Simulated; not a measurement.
# KYO2: varying the input

The task: vary one input for KYO2 at random, run each variation, and where one fails, undo its changes one group at a time.

Computed with an electronic-structure code (DFT PBE, scalar-relativistic, plane waves, PAW for the reference; the trials change it, as their inputs show, unless a step's input says otherwise).

4 further runs of the same task are left out: 4 set aside as unsound or not needed.

**1. The system as given**

The structure is trigonal, space group R-3m (No. 166). The conventional cell has a = 3.456 Å, b = 3.456 Å, c = 18.582 Å, α = 90.00°, β = 90.00°, γ = 120.00°. K (site symmetry -3m) has 6 O at 2.79 Å as nearest neighbours. Y (site symmetry -3m) has 6 O at 2.30 Å as nearest neighbours. Around O (site symmetry 3m) lie 3 Y at 2.30 Å and 3 K at 2.79 Å.

As a file:

```cif
data_structure
_symmetry_space_group_name_H-M 'P 1'
_symmetry_Int_Tables_number 1
_cell_length_a 6.5076
_cell_length_b 6.5076
_cell_length_c 6.5076
_cell_angle_alpha 30.802
_cell_angle_beta 30.802
_cell_angle_gamma 30.802
_cell_volume 64.09
loop_
_atom_site_label
_atom_site_type_symbol
_atom_site_fract_x
_atom_site_fract_y
_atom_site_fract_z
_atom_site_occupancy
K1 K 0.00000 0.00000 0.00000 1
Y1 Y 0.50000 0.50000 0.50000 1
O1 O 0.22873 0.22873 0.22873 1
O2 O 0.77127 0.77127 0.77127 1
```

The structure comes from the Materials Project (structure only); it is used as listed.

**2. The reference input**

input.yaml

```yaml
crystal:
  lattice:
    - [1.7282479152, 0.9978043991, 6.1940956399]
    - [-1.7282479152, 0.9978043991, 6.1940956399]
    - [0.0, -1.9956087982, 6.1940956399]
  atoms:
    - { symbol: K, position: [0.0, 0.0, 0.0] }
    - { symbol: "Y", position: [0.5, 0.5, 0.5] }
    - { symbol: O, position: [0.22872689, 0.22872689, 0.22872689] }
    - { symbol: O, position: [0.77127311, 0.77127311, 0.77127311] }
basis:
  ecutwfc: 420
kpoints:
  mp_grid: { grid: [6, 6, 6] }
hamiltonian:
  xc: pbe
scf:
  occupations: { method: gaussian, width: 0.1 }
output:
  forces: true
  stress: true
  eigenvalues: true
```

It was run beforehand and gave: -1631.8526 eV/atom at zero smearing, pressure 2.04 GPa, largest force 0.069 eV/Å, gap on the mesh 4.06 eV, in 6 SCF cycles and 6.6 s.

The inputs are trials, many of them unsound on purpose. Their numbers show the effect of the settings and aren't properties of the material. Energies are extrapolated to zero smearing. Many trials also carry a cap on SCF cycles, which stays when other changes are undone.

**3. Trial 1**

input.yaml

```yaml
crystal:
  lattice:
    - [1.7282479152, 0.9978043991, 6.1940956399]
    - [-1.7282479152, 0.9978043991, 6.1940956399]
    - [0.0, -1.9956087982, 6.1940956399]
  atoms:
    - { symbol: K, position: [0.387, 0.292, 0.73] }
    - { symbol: "Y", position: [0.887, 0.792, 1.23], spin: 0.5 }
    - { symbol: O, position: [0.61572689, 0.52072689, 0.95872689] }
    - { symbol: O, position: [1.15827311, 1.06327311, 1.50127311] }
basis:
  ecutwfc: 420
  xc_grid: 2
kpoints:
  mp_grid: { grid: [3, 3, 3] }
hamiltonian:
  xc: pbe
scf:
  occupations: { method: gaussian, width: 0.1 }
  lower_state_search: "off"
  max_iter: 30
  convergence: { dr2_threshold: "1e-10 eV" }
output:
  forces: true
  stress: true
  eigenvalues: true
  populations: true
magnetization:
  spin_polarized: true
  magnetic_field: 300
```

Started as:

```console
$ dft run input.yaml --threads 1 --pin off --max-ram 1331MiB --backend cpu --events-out ev --progress --plain --runs-dir out
```

Standard output (excerpt; [...] marks lines left out):

```text
Warning: RAYON_NUM_THREADS=1 ignored (pool sized by the plan → 1); use --threads N
[...]
Pseudopotentials: kind: paw
Pseudopotential: K, paw, valence charge 9, recommended cutoff 420 eV (normal), K.paw
Pseudopotential: Y, paw, valence charge 11, recommended cutoff 420 eV (normal), Y.paw
Pseudopotential: O, paw, valence charge 6, recommended cutoff 420 eV (normal), O.paw
Functional definition: PBE
[...]
Crystal: 4 atoms, lattice volume = 64.089 Å³
Basis set: ecut = 420 eV, 1245 PW (Γ), FFT grids on a1−a3, a2−a3, a3, exchange–correlation on 48×48×90 points (8 copies of the dense FFT grid, shifted against one another)
Bands: 21, of which v1, the nominal top of the filled ones, is band 16 counted from 1 (15 counted from 0)
Symmetry: 12 space group operations
Space group: R-3m (ITA 166), of the structure as read, at distance tolerance 4.0e-5 Å
Magnetic group: BNS 166.97 (UNI 1327), of the structure as read, at distance tolerance 4.0e-5 Å
k-points: 6 of 27
[...]
Starting moments: Σ|m| = 0.5 μB on 1 of 4 sites
Magnetic field: 300 T along the axis of the moments, on the spin alone (17.3651 meV per μB along it)
[...]
SCF iter   1: F=—  HF=-6527.690756 eV  |F-HF|=—  |Δ(HF+E_count)|=         —  Δρ=3.44e-2 (↑2.99e-2 ↓3.44e-2)  dr2=1.86e0  dr2_m=7.74e-2  M=0.000 μB ∫|m|=0.059 μB  β_m=0.30  ethr=3.10e-3  ⟨swp⟩=6.1  Hψ=1201  notcnv=0
[...]
spin-set hold released at iteration 7 (site moments contracting): the magnetisation degrees of freedom join the quasi-Newton model from the next iteration; the mixer history was flushed
[...]
SCF iter  15: F=-6527.380119 eV  HF=-6527.380119 eV  |F-HF|=0.00e0  |Δ(HF+E_count)|=  7.82e-11  Δρ=4.55e-8 (↑4.55e-8 ↓4.11e-8)  dr2=4.33e-14  dr2_m=1.08e-12  M=0.000 μB ∫|m|=0.000 μB  ethr=1.00e-12  ⟨swp⟩=2.0  Hψ=757  notcnv=0
WARN: the starting moments were not kept: the SCF closed with an absolute magnetisation of 8.9e-7 μB, where they sum to 0.5 μB in size (1 site). That is at most 0.1 of that sum. Measured as dr2_m measures the in/out step, that magnetisation stands 1.4e-13 eV from none, at or under the [...]
SCF converged after 15 iterations
Magnetization: 0.0000 μB (16.0000 up, 16.0000 down)
Absolute magnetization: 0.0000 μB (∫|ρ↑−ρ↓|, with the PAW one-centre terms)
Spin contamination: 0.0000 ħ² per cell (⟨S²⟩ above its minimum at these occupations)
Per-site moments (μB) at R_I (Å): [(1.819261769955632e-8, 1.1491599740542677), (-5.191247383663489e-8, 0.9507541455487306), (1.1745937197067097e-7, 0.9507541455487311), (1.1745937194839259e-7, 0.9507541455487306)]
Free energy (F): -6527.380119 eV
[...]
E sigma→0 (E₀):  -6527.380119 eV
Fermi energy:    9.407820 eV
[...]
--- Forces (eV/Å), atoms counted from 1 ---
  atom   1  K      0.00000000    -0.00000000    -0.00000000
  atom   2  Y     -0.00000000     0.00000000     0.00000000
  atom   3  O      0.00000000    -0.00000000     0.07395336
  atom   4  O      0.00000000     0.00000000    -0.07395336
[...]
--- Stress (GPa, compression-positive) ---
        2.251260       0.000000       0.000000
        0.000000       2.251260       0.000000
        0.000000       0.000000       1.884638
  P = ⅓ Tr σ = 2.1291 GPa (21.291 kbar)
--- Band table (eV; the first three rows and the last of 12) ---
[... band rows left out ...]
[...]
--- Löwdin populations: 4 sites ---
  site symbol       q [e]    m [muB]
     0      K      8.1759     0.0000
     1      Y      9.9761    -0.0000
     2      O      6.8402     0.0000
     3      O      6.8402     0.0000
  spilling = 0.005239 (of n_electrons = 32.000000)
```

Wall time 6 s (1 thread of an x86-64 CPU, shared host); peak memory 0.32 GiB.

The run converges in 15 SCF iterations on 6 irreducible k-points: pressure 2.13 GPa, largest force 0.074 eV/Å, gap between the k-points 4.25 eV, cell moment 0.00 μB. It warns that the starting moments were lost.

**4. Trial 2**

Changes to input.yaml since step 2:

```diff
@@ -17,3 +17,3 @@
 scf:
-  occupations: { method: gaussian, width: 0.1 }
+  occupations: { method: tetrahedron }
 output:
```

Started as:

```console
$ dft run input.yaml --threads 1 --pin off --max-ram 1331MiB --backend cpu --events-out ev --progress --plain --runs-dir out
```

Standard output (excerpt; [...] marks lines left out):

```text
Warning: output.forces, output.stress, relax.cell or npt_langevin: where a Kohn–Sham band that disperses or a degenerate level is filled in part under the method tetrahedron, the forces or the stress that this run publishes need not agree with its energy (scf.occupations.method in the [...]
Warning: RAYON_NUM_THREADS=1 ignored (pool sized by the plan → 1); use --threads N
[...]
Pseudopotentials: kind: paw
Pseudopotential: K, paw, valence charge 9, recommended cutoff 420 eV (normal), K.paw
Pseudopotential: Y, paw, valence charge 11, recommended cutoff 420 eV (normal), Y.paw
Pseudopotential: O, paw, valence charge 6, recommended cutoff 420 eV (normal), O.paw
Functional definition: PBE
[...]
Crystal: 4 atoms, lattice volume = 64.089 Å³
Basis set: ecut = 420 eV, 1245 PW (Γ), FFT grids on a1−a3, a2−a3, a3, exchange–correlation on 48×48×90 points (8 copies of the dense FFT grid, shifted against one another)
Bands: 20, of which v1, the nominal top of the filled ones, is band 16 counted from 1 (15 counted from 0)
[...]
SCF converged after 6 iterations
Stability not checked: this state was not tested for a lower state beside it, because cold or Methfessel-Paxton smearing, or corrected tetrahedra, fill the levels in a way that the test cannot read (fill_not_monotonic; see scf.lower_state_search)
Free energy (F): -6527.410479 eV
[...]
E sigma→0 (E₀):  -6527.410479 eV
Fermi energy:    7.244979 eV
[...]
--- Forces (eV/Å), atoms counted from 1 ---
  atom   1  K      0.00000000     0.00000000    -0.00000000
  atom   2  Y      0.00000000    -0.00000000     0.00000000
  atom   3  O      0.00000000    -0.00000000     0.06887300
  atom   4  O      0.00000000     0.00000000    -0.06887300
[...]
--- Stress (GPa, compression-positive) ---
        2.100674       0.000000       0.000000
        0.000000       2.100674       0.000000
        0.000000       0.000000       1.924414
  P = ⅓ Tr σ = 2.0419 GPa (20.419 kbar)
--- Band table (eV; the first three rows and the last of 32) ---
  k-point 0: bands = ["-32.2169", "-21.1929", "-12.8300", "-11.9309", "-11.9309", "-8.2787", "-7.3117", "-4.3926", "-4.3451", "-4.3451", "4.7711", "5.4727", "5.4727", "7.0266", "7.2450", "7.2450", "11.5445", "13.3910", "13.3910", "13.5405"]
[...]
```

It took 6.3 s on 1 thread of an x86-64 CPU, shared host; peak memory 0.35 GiB.

The run converges in 6 SCF iterations on 32 irreducible k-points: the reference's energy to 0.01 meV per atom, pressure 2.04 GPa, largest force 0.069 eV/Å, gap between the k-points 4.06 eV. It warns that forces and stress under tetrahedra may miss the energy's slope.

**5. Trial 3**

Changes to input.yaml since step 2:

```diff
@@ -15,3 +15,3 @@
 hamiltonian:
-  xc: pbe
+  xc: pw92
 scf:
```

Started as:

```console
$ dft run input.yaml --threads 1 --pin off --max-ram 1331MiB --backend cpu --events-out ev --progress --plain --runs-dir out
```

Standard output (excerpt; [...] marks lines left out):

```text
[...]
SCF converged after 6 iterations
Free energy (F): -6358.839288 eV
[...]
E sigma→0 (E₀):  -6358.839288 eV
Fermi energy:    8.770559 eV
[...]
--- Forces (eV/Å), atoms counted from 1 ---
  atom   1  K     -0.00000000     0.00000000     0.00000000
  atom   2  Y      0.00000000     0.00000000     0.00000000
  atom   3  O      0.00000000     0.00000000    -0.20548181
  atom   4  O      0.00000000    -0.00000000     0.20548181
[...]
--- Stress (GPa, compression-positive) ---
       -5.417380       0.000000       0.000000
        0.000000      -5.417380       0.000000
        0.000000       0.000000      -5.297480
  P = ⅓ Tr σ = -5.3774 GPa (-53.774 kbar)
--- Band table (eV; the first three rows and the last of 32) ---
  k-point 0: bands = ["-32.4320", "-21.1488", "-13.0844", "-12.1975", "-12.1975", "-8.3950", "-7.4105", "-4.5420", "-4.4727", "-4.4727", "4.2870", "5.0324", "5.0324", "6.6000", "6.8276", "6.8276", "10.8971", "12.8876", "12.8876", "12.9732"]
[...]
```

It took 7.9 s on 1 thread of an x86-64 CPU, shared host; peak memory 0.35 GiB.

The run converges in 6 SCF iterations on 32 irreducible k-points: pressure -5.38 GPa, largest force 0.205 eV/Å, gap between the k-points 3.89 eV.

**6. Trial 4**

Changes to input.yaml since step 2:

```diff
@@ -12,2 +12,3 @@
   ecutwfc: 420
+  ecutrho_ratio: 3
 kpoints:
@@ -17,3 +18,3 @@
 scf:
-  occupations: { method: gaussian, width: 0.1 }
+  occupations: { method: fermi_dirac, width: "300 K" }
 output:
```

Started as:

```console
$ dft run input.yaml --threads 1 --pin off --max-ram 1331MiB --backend cpu --events-out ev --progress --plain --runs-dir out
```

Standard output (excerpt; [...] marks lines left out):

```text
Warning: basis.ecutrho_ratio = 3 (ecutrho = 1260 eV) is below the records' recommended 1680 eV
settings of this run that can trade accuracy for cost: basis.ecutrho_ratio < 4. Do not mix this run's numbers with those of runs without the same settings; the input reference describes each key
Warning: RAYON_NUM_THREADS=1 ignored (pool sized by the plan → 1); use --threads N
[...]
Pseudopotentials: kind: paw
Pseudopotential: K, paw, valence charge 9, recommended cutoff 420 eV (normal), K.paw
Pseudopotential: Y, paw, valence charge 11, recommended cutoff 420 eV (normal), Y.paw
Pseudopotential: O, paw, valence charge 6, recommended cutoff 420 eV (normal), O.paw
Functional definition: PBE
[...]
Crystal: 4 atoms, lattice volume = 64.089 Å³
Basis set: ecut = 420 eV, 1245 PW (Γ), FFT grids on a1−a3, a2−a3, a3, exchange–correlation on 48×48×80 points (8 copies of the dense FFT grid, shifted against one another)
[...]
SCF converged after 6 iterations
Free energy (F): -6527.410181 eV
[...]
E sigma→0 (E₀):  -6527.410181 eV
Fermi energy:    9.278840 eV
[...]
--- Forces (eV/Å), atoms counted from 1 ---
  atom   1  K      0.00000000     0.00000000     0.00000000
  atom   2  Y      0.00000000     0.00000000    -0.00000000
  atom   3  O      0.00000000    -0.00000000     0.06885273
  atom   4  O      0.00000000     0.00000000    -0.06885273
[...]
--- Stress (GPa, compression-positive) ---
        2.092088       0.000000       0.000000
        0.000000       2.092088       0.000000
        0.000000       0.000000       1.916557
  P = ⅓ Tr σ = 2.0336 GPa (20.336 kbar)
--- Band table (eV; the first three rows and the last of 32) ---
  k-point 0: bands = ["-32.2169", "-21.1929", "-12.8300", "-11.9309", "-11.9309", "-8.2787", "-7.3118", "-4.3926", "-4.3451", "-4.3451", "4.7711", "5.4727", "5.4727", "7.0266", "7.2450", "7.2450", "11.5445", "13.3910", "13.3910", "13.5405"]
[...]
settings of this run that can trade accuracy for cost: basis.ecutrho_ratio < 4. Do not mix this run's numbers with those of runs without the same settings; the input reference describes each key
```

Wall time 10 s (1 thread of an x86-64 CPU, shared host); peak memory 0.36 GiB.

The run converges in 6 SCF iterations on 32 irreducible k-points: energy 0.07 meV per atom above the reference, pressure 2.03 GPa, largest force 0.069 eV/Å, gap between the k-points 4.06 eV. It warns that the density cutoff lies under the recommended one.

**7. Trial 5**

Changes to input.yaml since step 2:

```diff
@@ -10,6 +10,7 @@
     - { symbol: O, position: [0.77127311, 0.77127311, 0.77127311] }
+total_charge: 2
 basis:
-  ecutwfc: 420
+  ecutwfc: "23 Ry"
 kpoints:
-  mp_grid: { grid: [6, 6, 6] }
+  mp_grid: { grid: [3, 3, 3] }
 hamiltonian:
@@ -18,2 +19,5 @@
   occupations: { method: gaussian, width: 0.1 }
+  n_extra_bands: 0
+  mixing: { beta: 0.19, ndim: 6 }
+  max_iter: 85
 output:
@@ -22 +26,2 @@
   eigenvalues: true
+  dos: { method: smearing }
```

Started as:

```console
$ dft run input.yaml --threads 1 --pin off --max-ram 1331MiB --backend cpu --events-out ev --progress --plain --runs-dir out
```

Standard output:

```text
Error: inconsistent input (scf.n_extra_bands, scf.occupations.method): n_bands = 15 leaves no empty band above the 15 bands per channel that the deck's 30 electrons occupy, and the occupations search for the Fermi level (a smearing at a finite width, or tetrahedra): a level found among occupied bands alone can fill a metal as an insulator; raise scf.n_extra_bands until at least 16 bands are solved (omitted, it auto-derives to 19) (see scf.n_extra_bands in the input reference)
```

Wall time 0.67 s (1 thread, shared host); peak memory 0.08 GiB.

The program refuses the input.

**8. Trial 5, with the band count set back**

Changes to input.yaml since step 7:

```diff
@@ -19,3 +19,2 @@
   occupations: { method: gaussian, width: 0.1 }
-  n_extra_bands: 0
   mixing: { beta: 0.19, ndim: 6 }
```

Started as:

```console
$ dft run input.yaml --threads 1 --pin off --max-ram 1331MiB --backend cpu --events-out ev --progress --plain --runs-dir out
```

Standard output (excerpt; [...] marks lines left out):

```text
Warning: basis.ecutwfc = 312.930941828862 eV is below the records' recommended 420 eV, and the density's cutoff is lower with it unless basis.ecutrho_ratio is high enough to keep the records' density cutoff: compare with a run at a higher cutoff
Warning: RAYON_NUM_THREADS=1 ignored (pool sized by the plan → 1); use --threads N
[...]
Pseudopotentials: kind: paw
Pseudopotential: K, paw, valence charge 9, recommended cutoff 420 eV (normal), K.paw
Pseudopotential: Y, paw, valence charge 11, recommended cutoff 420 eV (normal), Y.paw
Pseudopotential: O, paw, valence charge 6, recommended cutoff 420 eV (normal), O.paw
Functional definition: PBE
[...]
Crystal: 4 atoms, lattice volume = 64.089 Å³
Basis set: ecut = 312.930941828862 eV, 797 PW (Γ), FFT grids on a1−a3, a2−a3, a3, exchange–correlation on 40×40×80 points (8 copies of the dense FFT grid, shifted against one another)
Bands: 19, of which v1, the nominal top of the filled ones, is band 15 counted from 1 (14 counted from 0)
Symmetry: 12 space group operations
[...]
SCF iter  11: F=-6539.002017 eV  HF=-6539.002017 eV  |F-HF|=1.14e-9  |Δ(HF+E_count)|=   3.82e-8  Δρ=3.47e-6  dr2=8.15e-9  ethr=3.33e-10  ⟨swp⟩=5.3  Hψ=505  notcnv=0
[...]
SCF converged after 11 iterations
Free energy (F): -6539.002017 eV
[...]
E sigma→0 (E₀):  -6538.975655 eV
Entropy (-TS):   -0.052724 eV (-13.181 meV/atom)
Fermi energy:    4.836281 eV
[...]
--- Forces (eV/Å), atoms counted from 1 ---
  atom   1  K      0.00000000     0.00000000     0.00000000
  atom   2  Y     -0.00000000    -0.00000000    -0.00000000
  atom   3  O      0.00000000     0.00000000    -0.87358619
  atom   4  O      0.00000000    -0.00000000     0.87358619
[...]
--- Stress (GPa, compression-positive) ---
       38.827751       0.000000       0.000000
        0.000000      38.827751      -0.000000
        0.000000      -0.000000      31.405115
  P = ⅓ Tr σ = 36.3535 GPa (363.535 kbar)
--- Band table (eV; the first three rows and the last of 6) ---
  k-point 0: bands = ["-33.0957", "-18.9596", "-13.8257", "-12.8640", "-12.8640", "-10.6624", "-9.4547", "-2.5518", "-2.0893", "-2.0893", "3.2233", "3.4884", "3.4884", "4.9568", "4.9841", "4.9841", "12.3591", "12.8043", "12.8043"]
[...]
```

Wall time 3.7 s (1 thread of an x86-64 CPU, shared host); peak memory 0.3 GiB.

The run converges in 11 SCF iterations on 6 irreducible k-points: pressure 36.35 GPa (with the neutralising background of the charged cell), largest force 0.874 eV/Å, no gap on the mesh. It warns that the cutoff lies under the recommended one.

**9. Trial 6**

input.yaml

```yaml
crystal:
  lattice:
    - [1.8958210979, 1.0945528212, 6.7946832704]
    - [-1.8958210979, 1.0945528212, 6.7946832704]
    - [0.0, -2.1891056425, 6.7946832704]
  atoms:
    - { symbol: K, position: [0.0, 0.0, 0.0] }
    - { symbol: "Y", position: [0.5, 0.5, 0.5] }
    - { symbol: O, position: [0.22872689, 0.22872689, 0.22872689] }
    - { symbol: O, position: [0.77127311, 0.77127311, 0.77127311] }
basis:
  ecutwfc: "35 Ry"
kpoints:
  mp_grid: { grid: [6, 6, 6] }
hamiltonian:
  xc: pbe
scf:
  occupations: { method: gaussian, width: 0.1 }
  n_extra_bands: 2
output:
  forces: false
  stress: false
  eigenvalues: true
```

Started as:

```console
$ dft run input.yaml --threads 1 --pin off --max-ram 1331MiB --backend cpu --events-out ev --progress --plain --runs-dir out
```

Standard output (excerpt; [...] marks lines left out):

```text
[...]
SCF converged after 6 iterations
Free energy (F): -6526.336062 eV
[...]
E sigma→0 (E₀):  -6526.336062 eV
Fermi energy:    6.061709 eV
[...]
--- Band table (eV; the first three rows and the last of 32) ---
  k-point 0: bands = ["-36.3500", "-24.3557", "-16.4483", "-16.0934", "-16.0934", "-10.3943", "-10.0015", "-7.7097", "-7.7097", "-7.6649", "2.7817", "3.4484", "3.4484", "4.5499", "4.6587", "4.6587", "7.4620", "9.6799"]
[...]
```

Wall time 5.4 s (1 thread of an x86-64 CPU, shared host); peak memory 0.36 GiB.

The run converges in 6 SCF iterations on 32 irreducible k-points: energy 269 meV per atom above the reference, gap between the k-points 2.80 eV.

**10. Results**

| trial | keys drawn | first outcome | set back | last run, energy against the reference (per atom) | its CPU time |
| --- | --- | --- | --- | --- | --- |
| 1 | the structure, the SCF limits, the k-points, the spin settings, the grid and accuracy keys | converged | none | n/a | 4.7 s |
| 2 | the occupations | converged | none | 0.00 meV | 4.2 s |
| 3 | the k-points, the functional | converged | none | n/a | 4.4 s |
| 4 | the occupations, the density cutoff | converged | none | 0.07 meV | 6.1 s |
| 5 | the band count, the charge, the wavefunction cutoff, the k-points, the mixing, the task | refused | the band count | n/a | 2.2 s |
| 6 | the band count, the structure, the wavefunction cutoff, the outputs asked | converged | none | 269 meV | 4.5 s |

Of the 6 drawn inputs in this table 5 converged at once. Energies (at zero smearing) are compared only where functional, U, dispersion, potentials, charge, fields and number of atoms are the reference's. These settings were drawn at random to show what each does; none of the numbers is a converged property of the crystal.
